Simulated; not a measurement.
# LaTiO3 (Pm-3m) in the unnamed code: band structure with HSE06

Aim: the band structure of LaTiO3 with HSE06.

Program: the unnamed code. These are calculated values, not measurements. Logs are shortened: lines on timing, memory, paths and dates and some standing lists are left out, and cuts for length are marked.

## (1) The structure

Symmetry: Pm-3m, No. 221, cubic system. The conventional cell has a = 3.920 Å, b = 3.920 Å, c = 3.920 Å, α = 90.00°, β = 90.00°, γ = 90.00°. La (site symmetry m-3m) has 12 O at 2.77 Å as nearest neighbours. Ti (site symmetry m-3m) has 6 O at 1.96 Å as nearest neighbours. Around O (site symmetry 4/mmm) lie 2 Ti at 1.96 Å.

Measurements of this composition are mostly on another form, of space group No. 62.

## (2) Band structure, HSE06

input reads:

```
crystal:
  lattice:
    - [3.92, 0.0, 0.0]
    - [0.0, 3.92, 0.0]
    - [0.0, 0.0, 3.92]
  atoms:
    - { symbol: La, position: [0.0, 0.0, 0.0] }
    - { symbol: Ti, position: [0.5, 0.5, 0.5] }
    - { symbol: O, position: [0.5, 0.0, 0.5] }
    - { symbol: O, position: [0.0, 0.5, 0.5] }
    - { symbol: O, position: [0.5, 0.5, 0.0] }
hamiltonian:
  xc: hse06
  pseudopotentials: { kind: paw }
kpoints:
  mp_grid: { grid: [6, 6, 6] }
  band_path:
    path:
      - [[0.0, 0.0, 0.0], [0.0, 0.5, 0.0], [0.5, 0.5, 0.0], [0.0, 0.0, 0.0], [0.5, 0.5, 0.5], [0.0, 0.5, 0.0]]
      - [[0.5, 0.5, 0.0], [0.5, 0.5, 0.5]]
    npoints: 4
scf:
  occupations: { method: fermi_dirac, width: 0.05 }
  n_extra_bands: 12
output:
  forces: true
  stress: true
  eigenvalues: true
  fatbands: false
```

Potentials or basis: unnamed-code PAW.

What it wrote:

```text
Warning: output.stress: scf.convergence.dr2_threshold = 1e-7 eV (the SCF's general default) is looser than the 5e-10 eV advised for a printed stress (1e-10 eV for each atom of the cell: 5). What an SCF threshold leaves in a stress goes as its square root, and in the free energy as the threshold itself, and one threshold admits the most on a small cell: of the crystals measured, under no hybrid functional and no lock of the moments, on runs that ended without the residual-converged pass, on stresses that held no estimate of that error, the worst erred by over 100 MPa in a component at 1e-7 eV an atom and by under 5 at 1e-10. Set scf.convergence.dr2_threshold to 5e-10 eV or tighter. The threshold is an SCF's pass mark: one that does not reach it within its budget of iterations ends unconverged, or closes short of it on a stop that the run arms, and scf.convergence.dr2_threshold's page says what that costs each kind of run
Warning: output.stress: scf.exx.energy_threshold = 1e-6 eV is looser than the 5e-8 eV advised for a stress under a hybrid functional (1e-8 eV for each atom of the cell: 5). Every SCF of the exchange loop can meet its threshold on dr2 while the loop round them stops early: no threshold on dr2 bounds what that leaves in the stress. Set scf.exx.energy_threshold to 5e-8 eV or tighter. The threshold is the loop's pass mark: a loop that does not reach it within its budget of cycles ends unconverged, and scf.exx.energy_threshold's page has the law
scf.n_extra_bands = 12 over 21 filled bands (N_el = 41.0): the run solves 33 bands
GPUs: using 1 of 1 available (devices: 1).
Engine: dft, x86_64-unknown-linux-gnu
Pseudopotentials: kind: paw
Pseudopotential: La, paw, valence charge 11, recommended cutoff 420 eV (normal), La.paw
Pseudopotential: Ti, paw, valence charge 12, recommended cutoff 420 eV (normal), Ti.paw
Pseudopotential: O, paw, valence charge 6, recommended cutoff 420 eV (normal), O.paw
Functional definition: HSE06
  parameter a = 0.25
  parameter omega = 0.11/bohr
  exchange = pbe_x - a*pbe_x_sr(omega) + a*exact_x_sr(omega)
  correlation = pbe_c
device memory: the entry about to start is reckoned to put 0.8 GiB on a device that reports 75.3 GiB free (of which the cap on the GPU budget leaves the run 18.0 GiB)
GPU FFT provider: cuFFT
GPU libraries: cuBLAS 13.8.2, cuFFT 12.4.0, cuSOLVER 12.3.4
Crystal: 5 atoms, lattice volume = 60.236 Å³
Basis set: ecut = 420 eV, 1189 PW (Γ), exchange–correlation on 54×54×54 points (8 copies of the dense FFT grid, shifted against one another)
Bands: 33, of which v1, the nominal top of the filled ones, is band 21 counted from 1 (20 counted from 0)
Symmetry: 48 space group operations
Space group: Pm-3m (ITA 221), of the structure as read, at distance tolerance 3.9e-5 Å
k-points: 20 of 216
Non-local potential: La, projectors of the file, l = 0: 3, l = 1: 2, l = 2: 2, l = 3: 3
Non-local potential: Ti, projectors of the file, l = 0: 3, l = 1: 2, l = 2: 3, l = 3: 1
Non-local potential: O, projectors of the file, l = 0: 2, l = 1: 2, l = 2: 1
PAW form: soft (Blöchl's): semilocal exchange-correlation on the pseudo side does not see the compensation charge
PAW frozen core: La, regenerated for the run's functional, and the local potential with it (the file was generated under x = pbe(κ = 0.804, μ = 0.2195149727645171), c = pbe(β = 0.06672455060314922))
PAW frozen core: Ti, regenerated for the run's functional, and the local potential with it (the file was generated under x = pbe(κ = 0.804, μ = 0.2195149727645171), c = pbe(β = 0.06672455060314922))
PAW frozen core: O, regenerated for the run's functional, and the local potential with it (the file was generated under x = pbe(κ = 0.804, μ = 0.2195149727645171), c = pbe(β = 0.06672455060314922))
PAW one-centre angular grid: La, 590 points (default); XC on 64 Gauss nodes
PAW one-centre angular grid: Ti, 590 points (default); XC on 64 Gauss nodes
PAW one-centre angular grid: O, 110 points (default); XC on 96 Gauss nodes
Initial density: superposition of atomic densities (neutral atoms: chi_scale 0, normalization atom), corrected by the library's trained network
Initial wavefunctions: pseudopotential atomic-orbital guess
GPU buffer pool allocated for 19683 grid points (all kernels)
GPU transforms: local potential and band sums: pruned to the plane-wave sphere, on 27×27×27
Functional: x = pbe(κ = 0.804, μ = 0.2195149727645171), c = pbe(β = 0.06672455060314922), warm-up for x = pbe(κ = 0.804, μ = 0.2195149727645171) + 0.25 (exact − pbe) at short range (hse, ω = 0.20786987370883472 Å⁻¹), c = pbe(β = 0.06672455060314922); HSE06 as pw.x's `hse` composes it (authors' and Libxc's form: `xc: wpbeh`)
SCF iter   1: F=—  HF=-10460.492289 eV  |F-HF|=—  |Δ(HF+E_count)|=         —  Δρ=5.37e-3  dr2=2.38e-2  ethr=1.77e-3  ⟨swp⟩=4.8  Hψ=2731  notcnv=0
preconditioner: auto → Kerker (q_TF=auto, 2.559 Å⁻¹)  [metal: Δε(μ)=0.098 eV  Ē_g=12.201 eV  σ=0.050 eV  W_gap=0.43  n_scr=18 (ndim 8)  ℏωp=26.6 eV  f_vac=0.000  D(μ)=2.29/eV (n_scr^D=18)]
SCF iter   2: F=—  HF=-10460.490306 eV  |F-HF|=—  |Δ(HF+E_count)|=   1.98e-3  Δρ=2.80e-3  dr2=7.59e-3  ethr=5.81e-5  ⟨swp⟩=3.2  Hψ=1587  notcnv=0  defer=1
iter 3 solved again at ethr=2.01e-7 eV; its pass at ethr=1.85e-5 eV (dr2=8.25e-5 eV) is discarded
SCF iter   3: F=—  HF=-10460.489222 eV  |F-HF|=—  |Δ(HF+E_count)|=   1.08e-3  Δρ=4.80e-4  dr2=8.92e-5  ethr=2.01e-7  ⟨swp⟩=4.2  Hψ=2939  notcnv=0
SCF iter   4: F=—  HF=-10460.489207 eV  |F-HF|=—  |Δ(HF+E_count)|=   1.43e-5  Δρ=1.19e-4  dr2=1.33e-5  ethr=2.01e-7  ⟨swp⟩=4.2  Hψ=1256  notcnv=0
[... 39 lines left out ...]
SCF iter   4: F=—  HF=-10463.834450 eV  |F-HF|=—  |Δ(HF+E_count)|=   6.61e-8  Δρ=1.05e-5  dr2=1.12e-7  ethr=6.58e-10  ⟨swp⟩=3.8  Hψ=1260  notcnv=0
SCF iter   5: F=-10463.834450 eV  HF=-10463.834450 eV  |F-HF|=1.12e-9  |Δ(HF+E_count)|=   2.68e-7  Δρ=5.53e-6  dr2=1.12e-8  ethr=1.91e-10  ⟨swp⟩=5.9  Hψ=1921  notcnv=0  defer=1
SCF 3 converged in 5 iterations: F = -10463.834450 eV  dr2 = 1.12e-8
  Residual-converged pass: ⟨swp⟩=3.1  Hψ=1301  notcnv=0  max |occ|·‖R‖ = 2.4e-6 eV (tolerance 2.4e-6 eV)  dr2=1.12e-8  dr2_onsite=6.64e-10  max |Δocc| = 4.2e-11
hybrid outer 2: dexx = +8.912e-6 eV, tail = 1.04e-7 eV, Δε = 8.19e-3 eV (about 2.64e-4 eV left of the loop's levels)
GPU FFT provider: cuFFT
GPU libraries: cuBLAS 13.8.2, cuFFT 12.4.0, cuSOLVER 12.3.4
GPU buffer pool allocated for 19683 grid points (all kernels)
GPU transforms: local potential and band sums: pruned to the plane-wave sphere, on 27×27×27
Exchange kernel: α = 0.2500, screened, ω = 0.2079 Å⁻¹, Wigner–Seitz truncation, v(0) = 1046.7224 eV·Å³, q-mesh 6×6×6, nearest image of the exchange supercell L = 23.52 Å, pair-density grid 20×20×20, without the augmentation charges, whose exchange is taken in its separable form by FFT convolution over the k-point mesh (sized by the pseudopotential files, 27×27×27 at the most), smooth part of the exact exchange by density-matrix convolution in up to 6.44 GiB of GPU memory as planned if the GPU has room (build and FFT work areas not counted)
Frozen-core exchange: fock
SCF iter   1: F=—  HF=-10463.834451 eV  |F-HF|=—  |Δ(HF+E_count)|=         —  Δρ=9.90e-6  dr2=2.61e-8  ethr=1.27e-9  ⟨swp⟩=6.2  Hψ=1877  notcnv=0
preconditioner: auto → Kerker (q_TF=auto, 2.559 Å⁻¹)  [metal: Δε(μ)=0.096 eV  Ē_g=14.974 eV  σ=0.050 eV  W_gap=0.40  n_scr=18 (ndim 8)  ℏωp=26.6 eV  f_vac=0.000  D(μ)=1.75/eV (n_scr^D=18)]
SCF iter   2: F=-10463.834451 eV  HF=-10463.834451 eV  |F-HF|=5.04e-10  |Δ(HF+E_count)|=   5.48e-9  Δρ=1.86e-6  dr2=2.52e-9  ethr=6.11e-11  ⟨swp⟩=3.0  Hψ=1141  notcnv=0
SCF 4 converged in 2 iterations: F = -10463.834451 eV  dr2 = 2.52e-9
  Residual-converged pass: ⟨swp⟩=3.2  Hψ=1447  notcnv=0  max |occ|·‖R‖ = 2.4e-6 eV (tolerance 2.4e-6 eV)  dr2=2.45e-9  dr2_onsite=3.04e-10  max |Δocc| = 2.3e-10
hybrid outer 3: dexx = +1.188e-8 eV, tail = 5.79e-9 eV, Δε = 1.45e-4 eV (about 3.46e-5 eV left of the loop's levels), ΔF = 1.84e-26 eV/Å (tail inf)
device memory: the entry about to start is reckoned to put 0.5 GiB on a device that reports 61.8 GiB free (of which the cap on the GPU budget leaves the run 18.0 GiB)
NSCF: frozen V_eff on 26 k-points, pencils in batches of 32, up to order 148
hybrid SCF converged: 3 outer / 15 inner (+8 warm-up), last move |dexx| = 1.19e-8 eV, tail = 5.79e-9 eV
Stability not checked: this state was not tested for a lower state beside it, because the functional holds exact exchange (a hybrid, or Hartree-Fock), whose exchange loop this test does not read (fock_operator; see scf.lower_state_search)
Free energy (F): -10463.834451 eV
Frozen-core exchange: fock
Harris-Foulkes:  -10463.834451 eV  (|F-HF|=5.04e-10)
Internal energy: -10463.819745 eV  (E = F + TS)
E sigma→0 (E₀):  -10463.827098 eV
Entropy (-TS):   -0.014706 eV (-2.941 meV/atom)
Fermi energy:    15.863622 eV
--- Per-component energies (eV) ---
  E_band       = -172.261819
  E_kinetic    = 998.078068
  E_local      = -2033.426233  (includes V_loc(G=0)·N_el)
  E_nonlocal   = 237.820589
  E_hartree    = 800.135372
  E_xc         = -372.253913
  E_vxc        = -445.152817  (∫ρ·V_xc dr)
  E_exx        = -120.208147  (= α·E_x^exact, valence–valence)
  E_paw        = -6910.009742  (= ΣΔE_a)
  E_vpaw       = -289.442937  (= ΣTr[D̂ρ^β])
  E_aug_tail   = 0.007331  (compensation charges beyond the density's cutoff)
  E_ewald      = -3063.541085
  E_core_change = -0.421980  (= ΣΔE_core)
  E_smearing   = -0.014706  (= −TS)
  E_closure    = -0.000004  (closes the sum)
  Σ components = -10463.834451   (vs F -10463.834451, Δ=1.82e-12)
--- Forces (eV/Å), atoms counted from 1 ---
  atom   1  La    -0.00000000    -0.00000000     0.00000000
  atom   2  Ti     0.00000000     0.00000000     0.00000000
  atom   3  O      0.00000000     0.00000000     0.00000000
  atom   4  O      0.00000000     0.00000000     0.00000000
  atom   5  O      0.00000000     0.00000000    -0.00000000
  max |Σ_I F_I| component: 2.50e-26 eV/Å
--- Stress (GPa, compression-positive) ---
       -0.597815       0.000000       0.000000
       -0.000000      -0.597815       0.000000
        0.000000       0.000000      -0.597815
  P = ⅓ Tr σ = -0.5978 GPa (-5.978 kbar)
--- Band table (eV; the first three rows and the last of 20) ---
  k-point 0: bands = ["-47.5695", "-22.3166", "-22.3166", "-22.3166", "-21.6029", "-7.9935", "-7.0447", "-7.0447", "-4.0230", "-4.0230", "-4.0230", "8.0537", "8.0537", "8.0537", "9.3473", "9.3473", "9.3473", "10.6787", "10.6787", "10.6787", "14.8696", "14.8696", "14.8696", "15.5423", "15.5423", "18.2234", "18.5101", "18.5101", "18.5101", "18.6421", "18.6421", "18.6620", "18.6620"]
  k-point 1: bands = ["-47.5691", "-22.3527", "-22.3162", "-22.3162", "-21.5736", "-8.0609", "-7.0325", "-7.0295", "-3.9973", "-3.9973", "-3.7960", "7.7329", "7.9711", "7.9711", "9.0314", "9.0677", "9.0677", "9.9331", "10.5196", "10.5196", "14.9716", "15.5369", "15.5369", "16.0184", "16.1253", "18.2412", "18.4950", "18.5028", "18.5028", "18.5693", "18.6168", "18.6168", "18.7165"]
  k-point 2: bands = ["-47.5685", "-22.4197", "-22.3152", "-22.3152", "-21.5196", "-8.3037", "-7.0080", "-6.8090", "-3.9447", "-3.9447", "-3.4051", "7.0790", "7.7320", "7.7320", "8.5020", "8.6898", "8.6898", "8.7660", "10.2634", "10.2634", "15.1973", "16.7923", "16.7923", "17.1198", "17.2904", "18.3145", "18.4369", "18.4589", "18.5050", "18.5050", "18.5814", "18.5814", "18.7372"]
  k-point 19: bands = ["-47.5661", "-22.4044", "-22.4044", "-22.4044", "-21.4390", "-6.6766", "-6.6766", "-6.6766", "-4.5545", "-4.5545", "-4.5545", "5.9892", "7.0533", "7.0533", "7.5259", "7.5259", "7.5259", "10.7162", "10.7162", "10.7162", "17.5852", "17.5852", "17.5852", "17.9420", "17.9420", "17.9420", "18.3580", "18.6170", "18.6170", "18.6170", "18.7670", "18.7670", "18.7670"]
```

Wall time 2.1 min (1 × NVIDIA H100 80GB HBM3 with 2 threads of AMD EPYC 7R13 (Zen 3), shared host); peak memory 3.6 GiB.

What came out:

```
Free energy            : -10463.8345 eV
Pressure               : -0.6 GPa
Band gap on the k mesh : none (metal or under the smearing width)
```

Levels at the corners of the path, in eV from the Fermi level:
```
point  band 18  band 19  band 20  band 21  band 22  band 23
    Γ    -5.18    -5.18    -5.18    -0.99    -0.99    -0.99
    X    -7.29    -5.71    -5.71    -0.54     1.55     1.55
    M    -6.48    -6.48    -5.21     1.75     1.75     1.77
    Γ    -5.18    -5.18    -5.18    -0.99    -0.99    -0.99
    R    -5.15    -5.15    -5.15     1.72     1.72     1.72
    X    -7.29    -5.71    -5.71    -0.54     1.55     1.55
    M    -6.48    -6.48    -5.21     1.75     1.75     1.77
    R    -5.15    -5.15    -5.15     1.72     1.72     1.72
```

Caveat: the magnetic or orbital state may not be the lowest; the pressure holds a Pulay correction of +0.4 GPa for the finite cutoff; spin-orbit coupling is left out, which moves the levels of the heavy elements; an odd number of electrons without spin polarisation forces a metal; a magnetic or distorted state may lie lower; the PAW data sets come from PBE, with cores solved anew for the run's functional, which leaves a small shift of forces and pressure; the thresholds are loose for stress.
